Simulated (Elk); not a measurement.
**Bands of ErP**

```xyz
2
Lattice="0.0000 2.8010 2.8010 2.8010 0.0000 2.8010 2.8010 2.8010 0.0000" Properties=species:S:1:pos:R:3 pbc="T T T"
Er    0.0000    0.0000    0.0000
P     2.8010    2.8010    2.8010
```

Atoms are numbered in the order listed.

Structure from Materials Project entry mp-1144 (possibly hypothetical), not relaxed further.

Where the f shell is localised, expect the real compound to differ from this run without U.

Runs of this kind can end on a higher state of the open shell or of the magnetic order, so this needn't be the ground state of the method.

No spin–orbit coupling, which matters for the heavy atoms here.

Theory: DFT, PBE, all-electron APW+lo, Dirac cores, scalar-relativistic bands in Elk 11.2.3 with local patches.

The runs use a Γ-centred 9×9×9 k mesh, Fermi–Dirac smearing of 0.0272 eV, R·Kmax = 8 on the mean sphere radius, lmax = 10, spin-polarised from start moments Er1 up, ending with a cell moment of 2.81 μB; Elk's stock basis has no local orbital for empty d or f shells, so empty levels can lie too high; no run of a second program bears this one out, and levels, gaps and moments can depend on Elk's basis and start.

Points in fractions of the reciprocal vectors of this cell: Γ (0, 0, 0), X (0.5, 0, 0.5), U (0.625, 0.25, 0.625), K (0.375, 0.375, 0.75), L (0.5, 0.5, 0.5), W (0.5, 0.25, 0.75). The path joins them by straight lines in the order Γ–X–U–K–Γ–L–W–X; legs that retrace an earlier one aren't tabulated. Energies are in eV from the Fermi level.

(1) Metal or insulator at this level of theory?

(2) Tabulate bands 11 to 18 of the spin-up channel, counted from the lowest band of the run, along the path.

Answers

(1) No gap opens: metallic or semimetallic.

(2) 
```csv
k (1/Å),point,band 11,band 12,band 13,band 14,band 15,band 16,band 17,band 18
0.00,Γ,-1.95,-1.90,1.07,1.07,1.08,2.29,2.29,2.29
0.16,,-1.95,-1.89,0.26,0.79,0.80,2.13,2.75,2.75
0.32,,-1.96,-1.91,-0.92,0.40,0.40,1.73,3.42,3.66
0.48,,-1.99,-1.95,-1.79,0.12,0.13,1.24,3.66,4.71
0.64,,-2.03,-2.01,-1.96,-0.03,-0.02,0.78,3.95,5.22
0.80,,-2.06,-2.04,-1.97,-0.07,-0.06,0.42,4.23,5.39
0.96,,-2.08,-2.06,-1.98,-0.07,-0.06,0.19,4.44,4.92
1.12,X,-2.09,-2.06,-1.98,-0.06,-0.05,0.11,4.52,4.58
1.25,,-2.10,-2.06,-1.98,-0.69,-0.19,0.69,4.78,4.81
1.39,,-2.15,-2.07,-1.99,-1.40,-0.49,1.36,5.31,5.46
1.52,U,-2.11,-2.08,-1.99,-1.83,-0.83,2.13,5.64,5.75
1.66,,-2.08,-2.07,-1.97,-1.86,-1.04,2.60,5.12,5.55
1.79,,-2.08,-2.06,-1.94,-1.80,-1.28,3.36,4.25,5.44
1.93,,-2.10,-2.07,-1.92,-1.81,-1.28,3.36,4.25,5.44
2.07,,-2.10,-2.07,-1.97,-1.86,-1.04,2.60,5.11,5.55
2.20,K,-2.12,-2.09,-2.00,-1.83,-0.83,2.13,5.64,5.75
2.35,,-2.11,-2.01,-1.93,-1.91,-1.14,3.20,5.17,5.55
2.50,,-2.08,-1.99,-1.94,-1.67,-1.31,4.45,4.54,5.00
2.65,,-2.05,-1.98,-1.93,-1.32,-1.29,3.93,4.43,4.82
2.80,,-2.02,-1.98,-1.88,-1.06,-0.87,3.37,3.89,4.37
2.95,,-1.97,-1.96,-1.43,-0.62,-0.34,2.91,3.39,3.82
3.10,,-1.96,-1.93,-0.54,-0.02,0.24,2.57,2.93,3.14
3.25,,-1.95,-1.91,0.47,0.67,0.79,2.36,2.51,2.61
3.39,Γ,-1.95,-1.90,1.07,1.07,1.08,2.29,2.29,2.29
3.56,,-1.94,-1.91,0.40,0.66,0.66,2.47,2.48,2.56
3.72,,-1.95,-1.92,-0.71,-0.04,-0.03,2.81,2.87,2.88
3.88,,-1.96,-1.94,-1.73,-0.66,-0.66,3.08,3.47,3.47
4.04,,-2.03,-1.96,-1.94,-1.15,-1.15,3.51,4.23,4.24
4.20,,-2.04,-1.97,-1.95,-1.47,-1.47,4.14,5.04,5.04
4.37,L,-2.04,-1.97,-1.96,-1.59,-1.58,4.72,5.47,5.47
4.50,,-2.05,-1.99,-1.95,-1.60,-1.54,4.53,5.27,5.54
4.63,,-2.06,-2.02,-1.96,-1.65,-1.42,4.25,4.71,5.66
4.76,,-2.08,-2.04,-1.96,-1.71,-1.31,4.05,4.15,5.81
4.89,,-2.09,-2.06,-1.94,-1.76,-1.28,3.79,3.92,5.72
5.03,,-2.08,-2.07,-1.89,-1.79,-1.40,3.73,3.86,5.08
5.16,W,-2.08,-2.07,-1.82,-1.79,-1.56,3.84,3.84,4.69
5.30,,-2.12,-2.06,-1.96,-1.53,-1.43,2.75,4.67,4.91
5.44,,-2.14,-2.06,-1.99,-1.14,-0.99,1.73,4.62,5.80
5.58,,-2.10,-2.06,-1.98,-0.62,-0.38,0.82,4.57,5.05
5.72,X,-2.09,-2.06,-1.98,-0.06,-0.05,0.11,4.52,4.58
```

Time and hardware: the Elk run behind this (2 atoms in its input) took 2.2 min (wall time) on one thread (processor not recorded).
